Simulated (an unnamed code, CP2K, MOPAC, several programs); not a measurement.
Energy against volume for a 12-atom cell of SrWO₄ (I4_1/a) from a materials database, at fixed shape and fractional coordinates, computed by several methods (PBE and r2SCAN, where shown, with plane waves in the unnamed code); the cell shown is that of r2SCAN. With free coordinates or axes held, a curve is too stiff, and on another method's shape its minimum isn't the method's own volume. The symmetry is I4_1/a (No. 88, tetragonal); a = 5.431 Å, c = 11.935 Å in the conventional setting, 14.67 Å³ an atom. Sr has 8 O at 2.58–2.62 Å; W has 4 O at 1.79 Å; O has 1 W at 1.79 Å and 2 Sr at 2.58–2.62 Å. Calculated for a static, non-magnetic cell. Energies count from each curve's lowest point; fits are third-order Birch-Murnaghan.

```
Sr W O
1.0
    -2.71533    2.71533    5.96745
     2.71533   -2.71533    5.96745
     2.71533    2.71533   -5.96745
Sr W O
2 2 8
Direct
  0.75000 0.25000 0.50000
  0.00000 0.00000 0.00000
  0.25000 0.75000 0.50000
  0.50000 0.50000 0.00000
  0.44146 0.81767 0.09393
  0.56767 0.97373 0.87620
  0.09753 0.69146 0.12380
  0.72373 0.34753 0.90607
  0.02627 0.90247 0.59393
  0.65247 0.55854 0.37620
  0.18233 0.27627 0.62380
  0.30854 0.43233 0.40607
```

light PBE (260 eV and a coarse mesh), on the shape of the cell shown:

| V (Å³/atom) | E (meV/atom) |
| --- | --- |
| 13.493 | 97.33 |
| 14.079 | 39.94 |
| 14.666 | 4.97 |
| 15.253 | 0.00 |
| 15.839 | 10.91 |
| 16.426 | 47.39 |

The points scatter about the fit by more than 0.3 meV an atom, since at so low a cutoff the number of plane waves jumps with the volume, so no fit is quoted.

PBE/SZV (CP2K), on the shape of the cell shown:
```
V (Å³/atom)  E (meV/atom)
     12.906        408.04
     13.786        188.73
     14.666         62.79
     15.546          6.26
     16.426          0.00
```
V₀ = 16.10 Å³ an atom and B₀ = 139 GPa. The lowest point lies at an end of the range, so the fit is barely bracketed.

PBE, on the shape of its own relaxed cell:
```
V (Å³/atom)  E (meV/atom)
     14.302         29.60
     14.758          7.03
     15.215          0.00
     15.671          6.18
     16.128         23.67
```
V₀ = 15.22 Å³ an atom and B₀ = 154 GPa.

PM7 (MOPAC), on the shape of the cell shown, as a cluster of 96 atoms at the zone centre:
```
V (Å³/atom)  E (meV/atom)
     12.906        249.64
     13.786         68.86
     14.666          0.00
     15.546          2.38
     16.426         59.35
```
The points scatter about the fit by more than 0.3 meV an atom, so no fit is quoted.

r2SCAN, on the shape of its own relaxed cell:

| V (Å³/atom) | E (meV/atom) |
| --- | --- |
| 13.786 | 31.71 |
| 14.226 | 7.51 |
| 14.666 | 0.00 |
| 15.106 | 6.74 |
| 15.546 | 25.65 |

V₀ = 14.67 Å³ an atom and B₀ = 173 GPa.

Wall times, where recorded: PBE single point in the unnamed code (11 runs, 12 atoms), 4.5 to 27 s each on 2 threads; r2SCAN single point in the unnamed code (5 runs, 12 atoms), 50 to 58 s each on 2 threads. They ran on Arm Neoverse N1. Each time covers all that its run computed. The hosts were shared with other jobs. The unnamed code was a development build.
